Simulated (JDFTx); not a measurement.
CaS (Oldhamite) under changes of volume

One of the cells (22.979 Å³/atom); the others are scaled copies at fixed shape and fractional positions:

```xyz
2
Lattice="0.0000 2.8430 2.8430 2.8430 0.0000 2.8430 2.8430 2.8430 0.0000" Properties=species:S:1:pos:R:3 pbc="T T T"
Ca    0.0000    0.0000    0.0000
S     2.8430    2.8430    2.8430
```

```yaml
Program: JDFTx 1.7.0 (patched build)
Functional: PBE
Potentials_or_basis: PseudoDojo-SR-PBE-0.5-standard
Cutoff: 925 eV
Density_cutoff: 7401 eV
k_mesh: 8 × 8 × 8
Occupations: fermi-dirac, width 0.05 eV
Spin: no spin polarisation
```

| volume (Å³/atom) | energy over the lowest point (meV/atom) | pressure (GPa) | gap on the mesh (eV) |
| --- | --- | --- | --- |
| 21.600 | 24.02 | 4.9 | 2.20 |
| 22.060 | 12.08 | 3.4 | 2.26 |
| 22.519 | 4.36 | 2.0 | 2.31 |
| 22.979 | 0.46 | 0.7 | 2.35 |
| 23.439 | 0.00 | -0.4 | 2.40 |
| 23.898 | 2.66 | -1.5 | 2.44 |
| 24.358 | ? | ? | ? |

What does the run at 24.358 Å³/atom give?

Energy over the lowest point 8.13 meV/atom; pressure -2.4 GPa; gap on the mesh 2.47 eV.

Worked out: A Birch-Murnaghan fit of order 3 (a polynomial in V^(-2/3)) to the other rows has its minimum at 23.27 Å³/atom with B0 = V·E''(V) = 57 GPa and B' = 4.1. It gives 8.15 meV/atom at 24.358 Å³/atom, against the run's 8.13, and -dE/dV = -2.4 GPa, against -2.4. A straight line through the other rows of the gap, of slope 2.35 eV per unit of ln V, extrapolates to 2.49 eV, against the run's 2.47.

Energies are extrapolated to zero smearing.

A mesh can miss the band edges.

Run times: 7 timed runs behind this (PBE equation of state; inputs of 2 atoms) took 59 s to 1.9 min of wall time each (median 63 s), on one thread of Arm Neoverse V2. Launch command: `jdftx -c 1 -i CaS.in -o CaS.out`. The hosts were shared with other jobs.
